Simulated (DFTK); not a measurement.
Crystal: TlBr.

```
Tl Br
1.0
     3.98000    0.00000    0.00000
     0.00000    3.98000    0.00000
     0.00000    0.00000    3.98000
Tl Br
1 1
Direct
  0.00000 0.00000 0.00000
  0.50000 0.50000 0.50000
```

Base run:

```yaml
Program: DFTK 0.8.2
Functional: PBE
Potentials_or_basis: dojo.nc.sr.pbe.v0_4_1.standard.upf (PBE)
Cutoff: 1007 eV
k_mesh: 7 × 7 × 7
Occupations: fermi-dirac, width 0.05 eV
Spin: no spin polarisation
```

Its results: band gap on the k mesh 2.30 eV, direct; pressure 1.2 GPa.

Question: The run is repeated on the same cell with these changes: functional from PBE to PBEsol; potentials or basis from dojo.nc.sr.pbe.v0_4_1.standard.upf (PBE) to dojo.nc.sr.pbesol.v0_4_1.standard.upf (PBEsol). What comes out?

Answer: Band gap on the k mesh 2.19 eV, direct; pressure -1.2 GPa.

Caveats: spin-orbit coupling is left out, which as a rule narrows the gap of such compounds by several tenths of an eV; an odd mesh through Γ misses points on the zone boundary, where band edges often lie.

Wall-clock times with 2 atoms in the input: PBE single point, 87 s on one thread of Intel Xeon 6975P-C (Granite Rapids); PBEsol single point, 1.8 min on one thread of AMD EPYC 7R43 (Zen 3). Each time covers all that its run computed. The hosts were shared with other jobs, which can slow a run.
